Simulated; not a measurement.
BN: what changed settings do

All trials start from this input:

```yaml
crystal:
  lattice:
    - [0.0, 1.813001, 1.813001]
    - [1.813001, 0.0, 1.813001]
    - [1.813001, 1.813001, 0.0]
  atoms:
    - { symbol: B, position: [0.0, 0.0, 0.0] }
    - { symbol: "N", position: [0.75, 0.75, 0.75] }
basis:
  ecutwfc: 420
kpoints:
  mp_grid: { grid: [12, 12, 12] }
hamiltonian:
  xc: pbe
scf:
  occupations: { method: gaussian, width: 0.1 }
output:
  forces: true
  stress: true
  eigenvalues: true
```

Command:

```bash
dft run input.yaml --threads 1 --pin off --max-ram 1331MiB --backend cpu --events-out ev --progress --plain --runs-dir out
```

The run converges in 6 SCF iterations on 72 irreducible k-points: pressure -0.41 GPa, gap on the sampled k-points 4.46 eV.

The inputs are trials, many of them unsound on purpose. Their numbers show the effect of the settings and aren't properties of the material. Each trial's input is given as a difference from the reference's; energies are extrapolated to zero smearing where there is one, and pressure is positive in compression. Charged cells sit in a uniform background, and their pressures hang on that convention.

Trial 1:

```diff
 kpoints:
-  mp_grid: { grid: [12, 12, 12] }
+  mp_grid: { grid: [4, 4, 4] }
 hamiltonian:
-  xc: pbe
+  xc: pbesol
+  dispersion: d3bjatm
```

The run converges in 6 SCF iterations on 8 irreducible k-points: pressure -8.64 GPa, gap on the sampled k-points 4.25 eV.

Trial 2:

```diff
 basis:
-  ecutwfc: 420
+  ecutwfc: 340
 scf:
+  n_extra_bands: 20
+  max_iter: 40
```

The run converges in 6 SCF iterations on 72 irreducible k-points: energy 44.9 meV per atom above the reference, pressure -1.46 GPa, gap on the sampled k-points 4.46 eV. It warns that the cutoff lies under the recommended one, 420 eV for these potentials.

Trial 3:

```diff
 basis:
-  ecutwfc: 420
+  ecutwfc: 270
 kpoints:
-  mp_grid: { grid: [12, 12, 12] }
+  mp_grid: { grid: [9, 11, 6], shift: [0.5, 0.5, 0.5] }
 hamiltonian:
-  xc: pbe
+  xc: lda
```

The run converges in 6 SCF iterations on 297 irreducible k-points: pressure -11.09 GPa, largest force 0.004 eV/Å, gap on the sampled k-points 4.75 eV. It warns that the cutoff lies under the recommended one, 420 eV for these potentials; that the mesh lowers the symmetry.

Trial 4:

```diff
 hamiltonian:
-  xc: pbe
+  xc: pbesol
 scf:
-  occupations: { method: gaussian, width: 0.1 }
+  occupations: { method: fermi_dirac, width: "3000 K" }
+  mixing: { ndim: 2, preconditioner: ldos }
+  max_iter: 63
```

The run converges in 6 SCF iterations on 72 irreducible k-points: pressure -6.31 GPa, gap on the sampled k-points 4.28 eV.

Trial 5 (volume scaled):

```diff
 crystal:
   lattice:
-    - [0.0, 1.813001, 1.813001]
-    - [1.813001, 0.0, 1.813001]
-    - [1.813001, 1.813001, 0.0]
+    - [0.0, 1.6523295514, 1.6523295514]
+    - [1.6523295514, 0.0, 1.6523295514]
+    - [1.6523295514, 1.6523295514, 0.0]
-basis:
-  ecutwfc: 420
+basis: {}
 scf:
-  occupations: { method: gaussian, width: 0.1 }
+  occupations: { method: cold, width: 0.0011 }
+  mixing: { algorithm: msr1, beta: 0.74, ndim: 12, preconditioner: kerker_dos }
+  max_iter: 93
```

The run converges in 5 SCF iterations on 72 irreducible k-points: energy 618 meV per atom above the reference, pressure 170 GPa, gap on the sampled k-points 4.72 eV.

Trial 6:

```diff
 scf:
-  occupations: { method: gaussian, width: 0.1 }
+  occupations: { method: explicit }
+  max_iter: 80
+  convergence: { dr2_threshold: "1e-4 eV" }
```

The program refuses the input:

```text
Error: invalid value for `scf.occupations.values`: required for method: explicit
```

Next try, with these keys changed back:

```diff
 scf:
-  occupations: { method: explicit }
+  occupations: { method: gaussian, width: 0.1 }
```

The run converges in 6 SCF iterations on 72 irreducible k-points: the reference's energy to 0.01 meV per atom, pressure -0.41 GPa, gap on the sampled k-points 4.46 eV. It warns that the SCF threshold is loose for the forces; that the SCF threshold is loose for the stress.

Trial 7:

```diff
 kpoints:
-  mp_grid: { grid: [12, 12, 12] }
+  mp_grid: { grid: [8, 8, 8] }
 hamiltonian:
+  hubbard: { sites: [{ species: "N", l: p, u_eff: 5.1 }] }
 scf:
-  occupations: { method: gaussian, width: 0.1 }
+  occupations: { method: fixed }
+  eigensolver: { real_solve: false }
+  max_iter: 40
```

The run converges in 7 SCF iterations on 29 irreducible k-points: pressure -4.82 GPa, gap on the sampled k-points 5.14 eV. Under a U the state reached may not be the lowest.

Trial 8:

```diff
 basis:
-  ecutwfc: 420
+  ecutwfc: 60
 hamiltonian:
+  dispersion: d3bj
 scf:
+  convergence: { dr2_threshold: "1e-7 eV" }
+  max_iter: 58
```

The run converges in 7 SCF iterations on 72 irreducible k-points: pressure 131 GPa (unreliable at so low a cutoff), gap on the sampled k-points 1.79 eV. It warns that the cutoff lies under the recommended one, 420 eV for these potentials; that the SCF threshold is loose for the stress.

Trial 9:

```diff
+total_charge: 1
 scf:
-  occupations: { method: gaussian, width: 0.1 }
+  occupations: { method: gaussian, width: "0.005 Ry" }
```

The run converges in 6 SCF iterations on 72 irreducible k-points: pressure 81.42 GPa (with the neutralising background of the charged cell), no gap.

Trial 10:

```diff
 crystal:
+  symmetry: { time_reversal: false }
-basis:
-  ecutwfc: 420
+basis: {}
 kpoints:
-  mp_grid: { grid: [12, 12, 12] }
+  mp_grid: { grid: [4, 4, 4] }
 hamiltonian:
-  xc: pbe
+  xc: blyp
+  dispersion: vdw-df
 scf:
+  convergence: { dr2_threshold: "1e-4 eV" }
+  max_iter: 99
+relax:
+  adjacent_minimum: "off"
+  f_tol: 0.01
+  max_steps: 10
+  cell: { fix: [shape] }
```

The program refuses the input:

```text
Error: YAML parse error: error: line 15 column 15: hamiltonian.dispersion: `vdw-df` is not `none`, `rvv10`, `d3bj`, `d3bjatm`, `d4` or a map `{method: …, s8: …, a1: …, a2_bohr: …}` (numbers without units, a2 in bohr) or `{method: …, functional: …}`
```

Next try, with these keys changed back:

```diff
 hamiltonian:
-  dispersion: vdw-df
```

The program refuses the input:

```text
Error: inconsistent input (crystal.symmetry.time_reversal, crystal.symmetry.detect): time_reversal: false is refused where crystal.symmetry.detect is not typed false — with detection left on, false cannot take time reversal from the run: detection, or the section that takes its place, decides whether it is kept …
```

Next try, with these keys changed back:

```diff
 crystal:
-  symmetry: { time_reversal: false }
```

The relaxation ends after 6 steps and 18 SCF iterations, 1.79 meV per atom in free energy under its start, at 6.07 Å³/atom: pressure 0.00 GPa, gap on the sampled k-points 4.81 eV. It warns that the SCF threshold is loose for the forces; that the SCF threshold is loose for the stress.

Trial 11:

```diff
+total_charge: -0.5
 scf:
+  max_iter: 79
+relax:
+  adjacent_minimum: "off"
+  f_tol: 0.02
+magnetization:
+  spin_polarized: true
+  initial_magnetization: 0.0
+md:
+  timestep: 0.5
+  n_steps: 6
+  ensemble: nvt_nose_hoover
+  temperature: 100
+  initial_velocities: maxwell_boltzmann
+  seed: 92
```

The program refuses the input:

```text
Error: YAML parse error: relax, md: an input makes one kind of run: give each of these sections an input of its own (the manual's quickstart, § A run on a saved structure, says how one follows another)
```

Next try, with these keys changed back:

```diff
-relax:
-  adjacent_minimum: "off"
-  f_tol: 0.02
-md:
-  timestep: 0.5
-  n_steps: 6
-  ensemble: nvt_nose_hoover
-  temperature: 100
-  initial_velocities: maxwell_boltzmann
-  seed: 92
```

The run converges in 7 SCF iterations on 72 irreducible k-points: pressure -10.93 GPa (with the neutralising background of the charged cell), no gap, cell moment 0.00 μB. It warns that no starting moments were given.

Trial 12 (volume scaled):

```diff
 crystal:
   lattice:
-    - [0.0, 1.813001, 1.813001]
-    - [1.813001, 0.0, 1.813001]
-    - [1.813001, 1.813001, 0.0]
+    - [0.0, 1.8250079791, 1.8250079791]
+    - [1.8250079791, 0.0, 1.8250079791]
+    - [1.8250079791, 1.8250079791, 0.0]
```

The run converges in 6 SCF iterations on 72 irreducible k-points: energy 2.87 meV per atom above the reference, pressure -7.46 GPa, gap on the sampled k-points 4.44 eV.

Wall-clock times with 2 atoms in the input, where recorded: PBE+D3(BJ) single point, 0.99 s; PBEsol single point, 2 s; PBE single point (7 runs), 2 to 2.8 s each; PBE+U single point, 2.7 s; PBEsol+D3(BJ)+ATM single point, 2.9 s; BLYP cell relaxation, 4.3 s; LDA single point, 4.5 s. They ran on one thread (processor not recorded). This isn't a like-for-like benchmark. The program was a development build.
